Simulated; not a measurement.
GdSi2Ni2, space group I4/mmm, a dry run that shows the plan

With the Python package of the program (0.2.0).

Notebook, run cell by cell (the value of a cell's last expression is shown):

In [1]:
```python
import warnings

import dft
from ase import Atoms
```

In [2]:
```python
params = {
    "xc": "lda",
    "occupations": "fermi_dirac",
}
```

In [3]:
```python
warnings.simplefilter("ignore", dft.DeckWarning)
```

In [4]:
```python
atoms = Atoms(
    ["Gd", "Si", "Si", "Ni", "Ni"],
    scaled_positions=[
        (0.0, 0.0, 0.0),
        (0.62875996, 0.62875996, 0.0),
        (0.37124004, 0.37124004, 0.0),
        (0.25, 0.75, 0.5),
        (0.75, 0.25, 0.5),
    ],
    cell=[
        (-1.98451764, 1.98451764, 4.7653204),
        (1.98451764, -1.98451764, 4.7653204),
        (1.98451764, 1.98451764, -4.7653204),
    ],
    pbc=True,
)
atoms.set_initial_magnetic_moments([4.9, 0.0, 0.0, 1.0, 1.0])
xtal = dft.Crystal.from_ase(atoms)
```

In [5]:
```python
job = (
    xtal.calculation()
    .functional(params["xc"])
    .basis(21 * dft.Ha)
    .kpoints(11)
    .occupations(params["occupations"], width=150 * dft.meV)
    .spin("collinear")
)
session = job.session()
print("features:", ", ".join(session.active_features))
print("SCF threshold (eV):", session.dr2_threshold)
planned = session.plan(dry_run=True)
told = planned.describe()
for name in ("ecut_ev", "ecutrho_ev", "n_bands", "nominal_top_band", "n_pw_range", "fft_dense", "fft_smooth", "n_sym_ops", "cell_volume_ang3"):
    print(f"{name:18s} {told[name]}")
for notice in planned.prep()["deck_notices"]:
    print("resolved:", notice["kind"])
```
```text
features: AnyPaw, Paw, LdaXc, FractionalOccupations, CollinearSpin
SCF threshold (eV): 1e-07
ecut_ev            571.4391111657479
ecutrho_ev         2285.7564446629917
n_bands            43
nominal_top_band   31
n_pw_range         [2311, 2342]
fft_dense          [45, 45, 45]
fft_smooth         [45, 45, 45]
n_sym_ops          16
cell_volume_ang3   75.06924096019416
resolved: cutoff_auto_derived
resolved: fft_grid_basis_resolved
resolved: n_bands_auto_derived
resolved: mixing_algorithm_auto_resolved
resolved: given_moment_on_shells
resolved: check_enabled
```

The structure comes from a database and needn't be a stable phase.

Run time: the run behind this (5 atoms in its input) took 1.3 s on one thread of Intel Xeon Platinum 8259CL (Skylake/Cascade Lake). The host was shared with other jobs. The program was a development build.
